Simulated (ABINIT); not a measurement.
# SiO2 (P3_221) in ABINIT: relaxation of cell and atoms with LDA

Aim: the relaxation of cell and atoms of SiO2 with LDA.

All numbers are computed with ABINIT 10.8.3 (patched build); they aren't measurements. Logs are shortened: lines on timing, memory, paths and dates and some standing lists are left out, and cuts for length are marked. The log counts tension as positive stress, the text compression.

**1. Starting point**

Symmetry: P3_221, No. 154, trigonal system. Conventional cell: a = 4.917 Å, b = 4.917 Å, c = 5.432 Å, α = 90.00°, β = 90.00°, γ = 120.00°. Around Si (site symmetry 2) lie 4 O at 1.61 to 1.62 Å. Around O (site symmetry 1) lie 2 Si at 1.61 to 1.62 Å.

The cell comes from a database or a generator and needn't be the stable form of this composition.

**2. Relaxation of cell and atoms, LDA**

File run.abi:

```
# Pseudopotentials
pp_dirpath "./"
pseudos "Si.LDA_PW-JTH.xml, O.LDA_PW-JTH.xml"

# Structure
acell 9.2909477319 9.2909477319 10.2642841343
rprim
     1.0000000000     0.0000000000     0.0000000000
    -0.5000000000     0.8660254038     0.0000000000
     0.0000000000     0.0000000000     1.0000000000
ntypat 2
znucl 14 8
natom 9
typat 1 1 1 2 2 2 2 2 2
xred
     0.4687982300     0.0000000000     0.6666666667
     0.5312017700     0.5312017700     0.0000000000
     0.0000000000     0.4687982300     0.3333333333
     0.7314397900     0.1445383600     0.4521804000
     0.8554616400     0.5869014300     0.1188470667
     0.4130985700     0.2685602100     0.7855137333
     0.2685602100     0.4130985700     0.2144862667
     0.5869014300     0.8554616400     0.8811529333
     0.1445383600     0.7314397900     0.5478196000
chkprim 0
chksymtnons 0
tolsym 1.0e-6

# Plane-wave basis
ecut 23.0
pawecutdg 45.0
pawovlp -1

# k points
kptopt 1
ngkpt 4 4 4
nshiftk 1
shiftk 0.0 0.0 0.0

# Exchange and correlation
ixc 7

# Bands and occupations
nband 30
occopt 3
tsmear 0.00183747

# SCF cycle
nstep 100
tolvrs 1.0e-9

# Output
iomode 3
prtwf 0
prtden 0
prteig 0
prtebands 0
enunit 1
prtvol 2

# Relaxation
ionmov 2
ntime 60
tolmxf 5.0e-5
optcell 2
dilatmx 1.08
ecutsm 0.5
```

Potentials or basis: JTH PAW LDA v2.0.

Command:

```bash
> abinit run.abi > log 2>&1
```

run.abo:

```text
.Version 10.8.3 of ABINIT
 Symmetries : space group P3_2 2 1 (#154); Bravais hP (primitive hexag.)
================================================================================
 Values of the parameters that define the memory need of the present run
     intxc =       0    ionmov =       2      iscf =      17    lmnmax =       8
     lnmax =       4     mgfft =      48  mpssoang =       2    mqgrid =    3348
     natom =       9  nloc_mem =       2    nspden =       1   nspinor =       1
    nsppol =       1      nsym =       6    n1xccc =       1    ntypat =       2
    occopt =       3   xclevel =       1
       mpw =        5106          nfft =       97200          nkpt =          13
 PAW method is used; the additional fine FFT grid is defined by:
   mgfftf=        72    nfftf =    294912
================================================================================
================================================================================

--------------------------------------------------------------------------------
------------- Echo of variables that govern the present computation ------------
--------------------------------------------------------------------------------
 -outvars: echo values of preprocessed input variables --------
            acell      9.2909477319E+00  9.2909477319E+00  1.0264284134E+01 Bohr
              amu      2.80855000E+01  1.59994000E+01
          chkprim           0
      chksymtnons           0
          dilatmx      1.08000000E+00
             ecut      2.30000000E+01 Hartree
           ecutsm      5.00000000E-01 Hartree
           enunit           1
           ionmov           2
              ixc           7
         kptrlatt        4    0    0      0    4    0      0    0    4
          kptrlen      3.71637909E+01
            natom           9
            nband          30
            ngfft          45      45      48
          ngfftdg          64      64      72
             nkpt          13
            nstep         100
             nsym           6
            ntime          60
           ntypat           2
           occopt           3
          optcell           2
        pawecutdg      4.50000000E+01 Hartree
          pawovlp     -1.0000000000E+00
           prtden           0
        prtebands           0
           prteig           0
           prtvol           2
            prtwf           0
            rprim      1.0000000000E+00  0.0000000000E+00  0.0000000000E+00
                      -5.0000000000E-01  8.6602540380E-01  0.0000000000E+00
                       0.0000000000E+00  0.0000000000E+00  1.0000000000E+00
          spgroup         154
           tolsym      1.00000000E-06
           tolvrs      1.00000000E-09
           tsmear      1.83747000E-03 Hartree
            typat      1  1  1  2  2  2  2  2  2
           useylm           1
           xangst      2.3048735962E+00 -7.8786310024E-17  3.6210834976E+00
                       1.3058421039E+00  2.2617848707E+00 -5.0252628414E-17
                      -1.1524367981E+00  1.9960790869E+00  1.8105417488E+00
                       3.2408504068E+00  6.1542467353E-01  2.4560744766E+00
                       2.7631591993E+00  2.4989464455E+00  6.4553272777E-01
                       1.3708271000E+00  1.1434928386E+00  4.2666162254E+00
                       3.0488029725E-01  1.7589175121E+00  1.1650090210E+00
                       7.8257150478E-01  3.6424392840E+00  4.7860925187E+00
                      -1.0874518020E+00  3.1143711190E+00  2.9755507698E+00
            xcart      4.3555798517E+00 -1.4888454842E-16  6.8428560895E+00
                       2.4676839401E+00  4.2741539613E+00 -9.4963704810E-17
                      -2.1777899259E+00  3.7720427999E+00  3.4214280448E+00
                       6.1243196839E+00  1.1629840841E+00  4.6413081056E+00
                       5.2216141289E+00  4.7223243852E+00  1.2198800608E+00
[... 2870 lines left out ...]
 -18.28358  -16.66922  -16.66922  -15.97229  -15.95045  -15.95045   -7.27010   -7.27010
  -4.50148   -4.43516   -4.27767   -4.27766   -2.04202   -2.04202   -1.73799   -1.49692
  -0.48349   -0.48349   -0.43291   -0.04027   -0.04027    0.21103    0.68830    0.68830
   6.81988   10.07294   10.07294   10.66224   10.66224   11.85478
 kpt#   2, nband= 30, wtk=  0.09375, kpt=  0.2500  0.0000  0.0000 (reduced coord)
 -18.09473  -16.88247  -16.64204  -16.03361  -15.98612  -15.95564   -7.34867   -6.88849
  -4.57916   -4.52332   -4.40235   -3.97214   -2.23542   -1.90839   -1.70172   -1.22382
  -1.04741   -0.56700   -0.49871   -0.12442   -0.02892    0.12250    0.75562    0.84321
   7.72499   10.13789   10.19925   10.68519   10.92994   11.70324
 kpt#   3, nband= 30, wtk=  0.04688, kpt=  0.5000  0.0000  0.0000 (reduced coord)
 -17.76179  -17.26234  -16.61215  -16.05851  -16.01291  -15.98209   -7.42284   -6.41608
  -4.90057   -4.47115   -4.46293   -3.62752   -2.18052   -1.97811   -1.78681   -1.35268
  -1.12404   -0.79972   -0.62915   -0.11519   -0.04061    0.23738    0.72208    0.95490
   9.13361    9.84833   10.46618   10.50666   11.39656   11.47770
 kpt#   4, nband= 30, wtk=  0.09375, kpt=  0.2500  0.2500  0.0000 (reduced coord)
 -17.77282  -17.23007  -16.64513  -16.05370  -16.01080  -15.97742   -7.45388   -6.27067
[... 33 lines left out ...]
 kpt#  11, nband= 30, wtk=  0.09375, kpt=  0.2500  0.0000  0.5000 (reduced coord)
 -17.73790  -17.59280  -16.28303  -16.03882  -15.98370  -15.95359   -7.92897   -5.71928
  -5.37819   -4.47125   -4.34480   -3.80373   -2.09948   -2.08865   -1.54379   -1.28278
  -1.09898   -0.59188   -0.48321   -0.28762   -0.11927    0.51755    0.54894    0.84888
   9.19496    9.31597   10.12920   10.50971   10.87226   11.37416
 kpt#  12, nband= 30, wtk=  0.04688, kpt=  0.5000  0.0000  0.5000 (reduced coord)
 -17.68122  -17.22107  -16.76126  -16.08855  -16.00192  -15.97195   -7.26647   -6.28041
  -5.41239   -4.36726   -4.07272   -3.97440   -2.30108   -2.28306   -1.48682   -1.15474
  -1.09718   -0.58761   -0.28998   -0.14743    0.08866    0.12008    0.39676    0.82214
   9.83492   10.28228   10.42785   10.57626   10.98257   11.23980
 kpt#  13, nband= 30, wtk=  0.09375, kpt=  0.2500  0.2500  0.5000 (reduced coord)
 -17.66942  -17.26575  -16.70763  -16.07729  -16.00436  -16.00310   -7.24495   -6.23652
  -5.52322   -4.26850   -4.16348   -3.97507   -2.33415   -2.11168   -1.61704   -1.22992
  -0.96037   -0.74633   -0.16354   -0.05856    0.02547    0.26805    0.42472    0.61624
   9.77333   10.10334   10.45054   10.77497   11.20625   11.22328
 Total charge density [el/Bohr^3]
)     Maximum=    1.0876E+00  at reduced coord.    0.6094    0.8750    0.8889
)Next maximum=    1.0876E+00  at reduced coord.    0.3906    0.2656    0.7778
)     Minimum=   -2.2080E-02  at reduced coord.    0.5313    0.5313    0.0000
)Next minimum=   -2.2080E-02  at reduced coord.    0.0000    0.4688    0.3333
   Integrated=    4.8000E+01

--- !EnergyTerms
iteration_state     : {dtset: 1, itime: 18, icycle: 1, }
comment             : Components of total free energy in Hartree
kinetic             :  5.14389879194900E+01
hartree             :  3.80084792314089E+01
xc                  : -2.48495960942788E+01
Ewald energy        : -7.05814424193307E+01
psp_core            :  2.51104148349325E+00
local_psp           : -1.17678150934718E+02
PAW spherical_terms :  1.17225703259966E+01
internal            : -1.09428110487939E+02
'-kT*entropy'       :  3.75982039814121E-15
total_energy        : -1.09428110487939E+02
total_energy_eV     : -2.97769058065519E+03
...

--- !EnergyTermsDC
iteration_state     : {dtset: 1, itime: 18, icycle: 1, }
comment             : '"Double-counting" decomposition of free energy'
band_energy         : -1.02153268281098E+01
Ewald energy        : -7.05814424193307E+01
psp_core            :  2.51104148349325E+00
xc_dc               : -3.44933035452694E+01
PAW spherical_terms :  3.35090862909296E+00
internal            : -1.09428122680124E+02
'-kT*entropy'       :  3.75982039814121E-15
total_energy_dc     : -1.09428122680124E+02
total_energy_dc_eV  : -2.97769091242144E+03
...

--- !EnergyTermsWithPAWCore
iteration_state     : {dtset: 1, itime: 18, icycle: 1, }
comment             : 'Components of total free energy, including PAW core contributions'
Total energy        : -1.31649725615153E+03
Total energy DC     : -1.31649726834371E+03
Total energy (eV)   : -3.58237153289134E+04
Total energy DC (eV): -3.58237156606797E+04
...

 rms coord change=  3.3796E-03   atom, delta coord (reduced):
     1       -0.002398137768      0.000000000000     -0.000000000000
     2        0.002398137768      0.002398137768      0.000000000000
     3        0.000000000000     -0.002398137768      0.000000000000
     4       -0.004494583268     -0.005228592112     -0.003938309830
     5        0.005228592112      0.000734008844     -0.003938309830
     6       -0.000734008844      0.004494583268     -0.003938309830
     7        0.004494583268     -0.000734008844      0.003938309830
     8        0.000734008844      0.005228592112      0.003938309830
     9       -0.005228592112     -0.004494583268      0.003938309830

 Cartesian components of stress tensor (hartree/bohr^3)
  sigma(1 1)=  1.80954377E-07  sigma(3 2)=  0.00000000E+00
  sigma(2 2)=  1.80954256E-07  sigma(3 1)=  0.00000000E+00
  sigma(3 3)=  1.96138063E-07  sigma(2 1)=  0.00000000E+00

-Cartesian components of stress tensor (GPa)         [Pressure= -5.4728E-03 GPa]
- sigma(1 1)=  5.32386158E-03  sigma(3 2)=  0.00000000E+00
- sigma(2 2)=  5.32385802E-03  sigma(3 1)=  0.00000000E+00
- sigma(3 3)=  5.77058105E-03  sigma(2 1)=  0.00000000E+00

== END DATASET(S) ==============================================================
================================================================================

 -outvars: echo values of variables after computation  --------
            acell      9.2126705759E+00  9.2126705760E+00  1.0149916707E+01 Bohr
           etotal     -1.0942812268E+02
            fcart      9.1914188291E-06 -6.1801072070E-22 -2.3486246992E-23
                      -4.5957094146E-06 -7.9600022027E-06 -2.3528692979E-23
                      -4.5957094146E-06  7.9600022027E-06 -2.3528692979E-23
                      -3.9513827315E-06  3.4448940962E-06 -4.0262803463E-07
                      -1.0076744349E-06 -5.1444448736E-06 -4.0262803463E-07
                       4.9590571664E-06  1.6995507774E-06 -4.0262803463E-07
                      -1.0076744349E-06  5.1444448736E-06  4.0262803463E-07
                      -3.9513827315E-06 -3.4448940962E-06  4.0262803463E-07
                       4.9590571664E-06 -1.6995507774E-06  4.0262803463E-07
            rprim      1.0000000000E+00  0.0000000000E+00  0.0000000000E+00
                      -4.9999999999E-01  8.6602540379E-01  0.0000000000E+00
                       0.0000000000E+00  0.0000000000E+00  1.0000000000E+00
           strten      1.8095437721E-07  1.8095425625E-07  1.9613806325E-07
                       0.0000000000E+00  0.0000000000E+00  0.0000000000E+00
           xangst      2.2737635615E+00 -2.5993470032E-17  3.5807364068E+00
                       1.3006858778E+00  2.2528540250E+00  3.4818910731E-16
                      -1.1368817808E+00  1.9691370065E+00  1.7903682034E+00
                       3.2043792662E+00  5.8816459062E-01  2.4075551570E+00
                       2.7635802069E+00  2.4809915526E+00  6.1718695359E-01
                       1.3447435025E+00  1.1528348883E+00  4.1979233603E+00
                       3.2601254835E-01  1.7409994789E+00  1.1731812498E+00
                       7.6681160765E-01  3.6338264409E+00  4.7539176565E+00
                      -1.0928241560E+00  3.0691561432E+00  2.9635494532E+00
             xred      4.6640009223E-01 -6.1566852790E-18  6.6666666667E-01
                       5.3359990777E-01  5.3359990777E-01  6.4826349994E-17
                       3.5670706977E-17  4.6640009223E-01  3.3333333333E-01
                       7.2694520673E-01  1.3930976789E-01  4.4824209017E-01
                       8.6069023211E-01  5.8763543884E-01  1.1490875684E-01
                       4.1236456116E-01  2.7305479327E-01  7.8157542350E-01
                       2.7305479327E-01  4.1236456116E-01  2.1842457650E-01
                       5.8763543884E-01  8.6069023211E-01  8.8509124316E-01
                       1.3930976789E-01  7.2694520673E-01  5.5175790983E-01
 Calculation completed.
```

It took 19 min on 1 thread of Arm Neoverse V1, shared host; peak memory 0.17 GiB.

Results:

```yaml
Free_energy: -2977.6909 eV
Relaxed_volume: 12.28 Å³/atom
Relaxed_cell: a = 4.875 Å, b = 4.875 Å, c = 5.371 Å, α = 90.00°, β = 90.00°, γ = 120.00°
Space_group_after_relaxing_to_0.05_Å: P3_221 (No. 154)
Energy_gained_by_relaxing: 2.2 meV/atom
Ionic_steps: 18
Pressure_after_relaxing: 0.0 GPa
Band_gap_on_the_k_mesh: 5.85 eV, indirect (least direct gap 6.13 eV)
```

Step by step:
```csv
step,energy change (eV),largest force (eV/Å),pressure (GPa),volume (Å³)
1,0.0000,0.1512,-3.04,113.71
2,-0.0147,0.0372,-1.11,112.65
3,-0.0169,0.0369,-0.02,112.05
4,-0.0170,0.0353,-0.01,112.03
5,-0.0178,0.0233,0.01,111.76
6,-0.0178,0.0217,-0.01,111.76
7,-0.0188,0.0172,-0.21,111.50
8,-0.0190,0.0173,-0.14,111.30
9,-0.0192,0.0170,0.00,111.02
10,-0.0193,0.0185,0.06,110.87
11,-0.0195,0.0181,0.13,110.60
12,-0.0197,0.0141,0.11,110.51
13,-0.0198,0.0094,0.03,110.56
14,-0.0198,0.0074,-0.01,110.59
15,-0.0198,0.0054,-0.03,110.61
16,-0.0198,0.0024,-0.04,110.61
17,-0.0198,0.0009,-0.02,110.58
18,-0.0198,0.0005,-0.01,110.55
```

Final structure:
```yaml
crystal:
  lattice:
    - [4.87514, 0.00000, 0.00000]
    - [-2.43757, 4.22199, 0.00000]
    - [0.00000, 0.00000, 5.37110]
  atoms:
    - { symbol: Si, position: [0.46640, 0.00000, 0.66667] }
    - { symbol: Si, position: [0.53360, 0.53360, 0.00000] }
    - { symbol: Si, position: [0.00000, 0.46640, 0.33333] }
    - { symbol: O, position: [0.72695, 0.13931, 0.44824] }
    - { symbol: O, position: [0.86069, 0.58764, 0.11491] }
    - { symbol: O, position: [0.41236, 0.27305, 0.78158] }
    - { symbol: O, position: [0.27305, 0.41236, 0.21842] }
    - { symbol: O, position: [0.58764, 0.86069, 0.88509] }
    - { symbol: O, position: [0.13931, 0.72695, 0.55176] }
```

Levels at points of the mesh, in eV from the valence-band top:
| k point | band 22 | band 23 | band 24 | band 25 | band 26 | band 27 |
| --- | --- | --- | --- | --- | --- | --- |
| (0.00, 0.00, 0.00) | -0.76 | -0.28 | -0.28 | 5.85 | 9.10 | 9.10 |
| (0.50, 0.00, 0.00) | -0.73 | -0.25 | -0.02 | 8.16 | 8.88 | 9.49 |
| (0.00, 0.00, 0.50) | -0.23 | -0.23 | -0.05 | 7.82 | 7.82 | 8.80 |
| (0.50, 0.00, 0.50) | -0.85 | -0.58 | -0.15 | 8.86 | 9.31 | 9.46 |

Caveat: the atomic spheres overlap. A k mesh can miss the band edges.
